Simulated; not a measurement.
**InSb (F-43m), a sublattice moved along a line**

These are results of DFT PBEsol, scalar-relativistic, plane waves, PAW, not measurements. The runs took a 420 eV cutoff, a Γ-centred 12×12×12 mesh and Gaussian smearing (0.15 eV). No spin polarisation. Energies are free energies at this smearing, counted from the undisturbed cell; pressure is positive in compression.

The starting cell (as given, not relaxed at this level; it stands at 0.8 GPa):

```
CELL_PARAMETERS angstrom
0.00000 3.23910 3.23910
3.23910 0.00000 3.23910
3.23910 3.23910 0.00000
ATOMIC_POSITIONS crystal
In 0.00000 0.00000 0.00000
Sb 0.75000 0.75000 0.75000
```

Every In atom is moved by x along the Cartesian unit vector (-0.577, -0.577, -0.577); the cell and all other atoms stay fixed.

```csv
x (Å),ΔE (meV/cell)
-0.2000,111.1
-0.1500,66.1
-0.1000,31.0
-0.0500,8.2
0.0000,0.0
0.0500,9.1
0.1000,38.1
0.1500,90.3
0.1750,126.1
0.2000,168.9
```

Question: Predict the force along x on the moved atoms (eV/Å) at each point.

Answer:
| x (Å) | force along x on the moved atoms (eV/Å) |
| --- | --- |
| -0.2000 | 0.99 |
| -0.1500 | 0.81 |
| -0.1000 | 0.59 |
| -0.0500 | 0.32 |
| 0.0000 | 0.00 |
| 0.0500 | -0.37 |
| 0.1000 | -0.80 |
| 0.1500 | -1.30 |
| 0.1750 | -1.57 |
| 0.2000 | -1.86 |

Timing: 10 of the runs behind this (PBEsol single point; inputs of 2 atoms) took 9.3 to 28 s of wall time each (median 23 s), on one thread of Intel Xeon at 2.7 GHz or virtual AMD Turin (Zen 5). Launch command: `dft run input.yaml --threads 1 --pin off --max-ram 2560MiB --backend cpu --events-out ev --progress --plain --runs-dir out`. The hosts were shared, and the program was a development build.
